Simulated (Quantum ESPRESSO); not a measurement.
# LaBi (Fm-3m) in Quantum ESPRESSO: notebook, part 2 of 2

Quantum ESPRESSO 7.5.

### Step 3. Single point, PBE, 33.95 Å³/atom

Contents of pw.in:

```
&CONTROL
  calculation = 'scf'
  prefix = 'pwscf'
  outdir = './tmp'
  pseudo_dir = './pseudo'
  tprnfor = .true.
  tstress = .true.
  disk_io = 'nowf'
/
&SYSTEM
  ibrav = 0
  nat = 2
  ntyp = 2
  ecutwfc = 110
  nbnd = 25
  occupations = 'smearing'
  smearing = 'fd'
  degauss = 0.00367493
/
&ELECTRONS
  conv_thr = 4d-10
  electron_maxstep = 120
  mixing_beta = 0.5
/
ATOMIC_SPECIES
Bi   208.9804 Bi.upf
La   138.9055 La.upf
CELL_PARAMETERS angstrom
   0.0000000000    3.2381364536    3.2381364536
   3.2381364536    0.0000000000    3.2381364536
   3.2381364536    3.2381364536    0.0000000000
ATOMIC_POSITIONS crystal
Bi     0.5000000000    0.5000000000    0.5000000000
La     0.0000000000    0.0000000000    0.0000000000
K_POINTS automatic
7 7 7 0 0 0
```

Potentials or basis: PseudoDojo 0.4 SR PBE stringent.

Launch:

```bash
OMP_NUM_THREADS=1 pw.x -in pw.in > pw.out
```

Run time: 63 s. Hardware: 1 thread of Arm Neoverse V2, shared host; peak memory 0.21 GiB.

The run converged. Its results:

```yaml
Free_energy: -7277.7375 eV
Pressure: 4.7 GPa
Band_gap_on_the_k_mesh: none (metal or under the smearing width)
```

Caveat: spin-orbit coupling is left out, which moves the levels of the heavy elements.

### Step 4. Single point, PBE, 34.66 Å³/atom

pw.in: that of step 3 with these lines changed.

```diff
@@ -28,5 +28,5 @@
 CELL_PARAMETERS angstrom
-   0.0000000000    3.2381364536    3.2381364536
-   3.2381364536    0.0000000000    3.2381364536
-   3.2381364536    3.2381364536    0.0000000000
+   0.0000000000    3.2604691349    3.2604691349
+   3.2604691349    0.0000000000    3.2604691349
+   3.2604691349    3.2604691349    0.0000000000
 ATOMIC_POSITIONS crystal
```

Launch:

```bash
OMP_NUM_THREADS=1 pw.x -in pw.in > pw.out
```

Wall time 63 s (1 thread of Arm Neoverse V2, shared host); peak memory 0.22 GiB.

It converged, with:

```
Free energy            : -7277.7736 eV
Pressure               : 3.4 GPa
Band gap on the k mesh : none (metal or under the smearing width)
```

Caveat: spin-orbit coupling is left out, which moves the levels of the heavy elements.

### Step 5. Single point, PBE, 35.37 Å³/atom

pw.in: that of step 4 with these lines changed.

```diff
@@ -28,5 +28,5 @@
 CELL_PARAMETERS angstrom
-   0.0000000000    3.2604691349    3.2604691349
-   3.2604691349    0.0000000000    3.2604691349
-   3.2604691349    3.2604691349    0.0000000000
+   0.0000000000    3.2825000000    3.2825000000
+   3.2825000000    0.0000000000    3.2825000000
+   3.2825000000    3.2825000000    0.0000000000
 ATOMIC_POSITIONS crystal
```

Launch:

```bash
OMP_NUM_THREADS=1 pw.x -in pw.in > pw.out
```

It took 64 s on 1 thread of Arm Neoverse V2, shared host; peak memory 0.22 GiB.

Results (log left out):

```yaml
Free_energy: -7277.7985 eV
Pressure: 2.2 GPa
Band_gap_on_the_k_mesh: none (metal or under the smearing width)
```

Caveat: spin-orbit coupling is left out, which moves the levels of the heavy elements.

### Step 6. Single point, PBE, 36.08 Å³/atom

pw.in: that of step 5 with these lines changed.

```diff
@@ -28,5 +28,5 @@
 CELL_PARAMETERS angstrom
-   0.0000000000    3.2825000000    3.2825000000
-   3.2825000000    0.0000000000    3.2825000000
-   3.2825000000    3.2825000000    0.0000000000
+   0.0000000000    3.3042390441    3.3042390441
+   3.3042390441    0.0000000000    3.3042390441
+   3.3042390441    3.3042390441    0.0000000000
 ATOMIC_POSITIONS crystal
```

Potentials or basis: PseudoDojo 0.4 SR PBE stringent.

Launch:

```bash
OMP_NUM_THREADS=1 pw.x -in pw.in > pw.out
```

It took 70 s on 1 thread of Arm Neoverse V2, shared host; peak memory 0.22 GiB.

The run converged. Its results:

* Free energy: -7277.8134 eV
* Pressure: 1.1 GPa
* Band gap on the k mesh: none (metal or under the smearing width)

Caveat: spin-orbit coupling is left out, which moves the levels of the heavy elements.

### Step 7. Single point, PBE, 36.78 Å³/atom

pw.in: that of step 6 with these lines changed.

```diff
@@ -28,5 +28,5 @@
 CELL_PARAMETERS angstrom
-   0.0000000000    3.3042390441    3.3042390441
-   3.3042390441    0.0000000000    3.3042390441
-   3.3042390441    3.3042390441    0.0000000000
+   0.0000000000    3.3256957430    3.3256957430
+   3.3256957430    0.0000000000    3.3256957430
+   3.3256957430    3.3256957430    0.0000000000
 ATOMIC_POSITIONS crystal
```

Launch:

```bash
OMP_NUM_THREADS=1 pw.x -in pw.in > pw.out
```

Run time: 65 s. Hardware: 1 thread of Arm Neoverse V2, shared host; peak memory 0.23 GiB.

The run converged. Its results:

* Free energy: -7277.8192 eV
* Pressure: 0.2 GPa
* Band gap on the k mesh: none (metal or under the smearing width)

Caveat: spin-orbit coupling is left out, which moves the levels of the heavy elements.

### Step 8. Single point, PBE, 37.49 Å³/atom

pw.in: that of step 7 with these lines changed.

```diff
@@ -28,5 +28,5 @@
 CELL_PARAMETERS angstrom
-   0.0000000000    3.3256957430    3.3256957430
-   3.3256957430    0.0000000000    3.3256957430
-   3.3256957430    3.3256957430    0.0000000000
+   0.0000000000    3.3468790896    3.3468790896
+   3.3468790896    0.0000000000    3.3468790896
+   3.3468790896    3.3468790896    0.0000000000
 ATOMIC_POSITIONS crystal
```

Launch:

```bash
OMP_NUM_THREADS=1 pw.x -in pw.in > pw.out
```

Run time: 66 s. Hardware: 1 thread of Arm Neoverse V2, shared host; peak memory 0.23 GiB.

Results (log left out):

| Property | Result |
| --- | --- |
| Free energy | -7277.8169 eV |
| Pressure | -0.7 GPa |
| Band gap on the k mesh | none (metal or under the smearing width) |

Caveat: spin-orbit coupling is left out, which moves the levels of the heavy elements.

### Step 9. Equation of state, PBE

Potentials or basis: PseudoDojo 0.4 SR PBE stringent.

This step only gathers the single runs of the series.

What came out:

```
Equilibrium volume                      : 36.92 Å³/atom
Bulk modulus                            : 47 GPa
Pressure derivative of the bulk modulus : 4.3
```

Energy against volume, from the lowest point:
| volume (Å³/atom) | energy (meV/atom) |
| --- | --- |
| 33.246 | 65.03 |
| 33.954 | 40.85 |
| 34.661 | 22.82 |
| 35.368 | 10.36 |
| 36.076 | 2.92 |
| 36.783 | 0.00 |
| 37.490 | 1.16 |

Caveat: spin-orbit coupling is left out, which moves the levels of the heavy elements. PBE usually gives volumes a little too large and moduli too small.

### Step 10. How close it comes

Step 9. A measured bulk modulus of LaBi is 52 GPa (powder; “Tuning the electronic and the crystalline structure of LaBi by pressure”, 2016, arxiv:1607.03560); the calculated 47 GPa misses it by -9.0 %. The fit is for a static lattice scaled at fixed shape and fixed fractional positions.
